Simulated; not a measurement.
Structure: LaBr₃ (P6_3/m) from a database structure, at its r2SCAN minimum. La has 9 Br at 3.10–3.20 Å; Br has 3 La at 3.10–3.20 Å.

Space group P6_3/m (No. 176). a = 8.077 Å, b = 8.077 Å, c = 4.510 Å, α = 90.00°, β = 90.00°, γ = 120.00°
```json
{"atom": "La", "site": "2c", "symmetry": "-6..", "x": "0.6667", "y": "0.3333", "z": "0.7500"}
{"atom": "Br", "site": "6h", "symmetry": "m..", "x": "0.6120", "y": "0.6992", "z": "0.7500"}
```

5 runs of a PAW code on this cell differ in the functional (and in the settings that go with it). Levels are in eV from each run's valence top; v1 is the last filled band, c1 the first empty one.

Run A, mean stress -3.5 GPa (compression positive):
```
point     v5     v3     v1    c1    c2    c3
    Γ  -0.95  -0.13   0.00  2.94  2.98  2.98
    M  -0.84  -0.57  -0.03  2.98  2.98  2.99
    K  -0.77  -0.41  -0.17  2.98  2.98  2.99
```

Run B, mean stress -0.3 GPa (compression positive):
```
point     v5     v3     v1    c1    c2    c3
    Γ  -1.00  -0.14   0.00  4.63  5.01  5.01
    M  -0.89  -0.58  -0.03  4.83  5.00  5.18
    K  -0.82  -0.43  -0.17  4.99  4.99  5.02
```

Run C, mean stress +0.4 GPa (compression positive):
```
point     v5     v3     v1    c1    c2    c3
    Γ  -0.94  -0.13   0.00  3.05  3.08  3.08
    M  -0.84  -0.56  -0.03  3.08  3.08  3.09
    K  -0.77  -0.41  -0.17  3.08  3.08  3.09
```

Run D, mean stress -0.3 GPa (compression positive):
```
point     v5     v3     v1    c1    c2    c3
    Γ  -1.01  -0.14   0.00  5.36  5.74  5.74
    M  -0.90  -0.59  -0.03  5.56  5.74  5.91
    K  -0.83  -0.43  -0.17  5.72  5.72  5.76
```

Run E, mean stress 0.0 GPa (compression positive):
```
point     v5     v3     v1    c1    c2    c3
    Γ  -0.95  -0.14   0.00  3.57  3.62  3.63
    M  -0.85  -0.57  -0.02  3.61  3.61  3.63
    K  -0.78  -0.42  -0.16  3.61  3.61  3.63
```

Problem. Match the runs to LDA, PBE, r2SCAN, HSE06, PBE0.

Solution. A is LDA, B is HSE06, C is PBE, D is PBE0, E is r2SCAN. In order of the gap: LDA 2.90, PBE 3.00, r2SCAN 3.54, HSE06 4.63, PBE0 5.36 eV.

Calculated for a static, non-magnetic cell.

Spin-orbit coupling is left out.

The program warns that its thresholds are loose for a hybrid's stress.

The meshes of the hybrids are coarse, so their gaps aren't converged to the digits shown.

Wall times with 8 atoms in the input: LDA single point, 10 s on 2 threads; PBE band structure, 16 s on 2 threads; r2SCAN single point, 21 s on 2 threads; PBE0 single point, 45 s on one NVIDIA H100 GPU, with 2 threads; PBE relaxation, 45 s on 2 threads; HSE06 single point, 48 s on one NVIDIA H100 GPU, with 2 threads; r2SCAN relaxation, 89 s on 2 threads. They ran on 2 threads of AMD EPYC 7R13 (Zen 3), plus one NVIDIA H100 GPU for 2 of the runs. Launch command of the longest: `dft run input.yaml --threads 2 --pin off --max-ram 29491MiB --backend cpu --events-out ev --progress --plain --runs-dir out`. Each time covers all that its run computed. The hosts were shared, so the times are rough. The program was a development build.
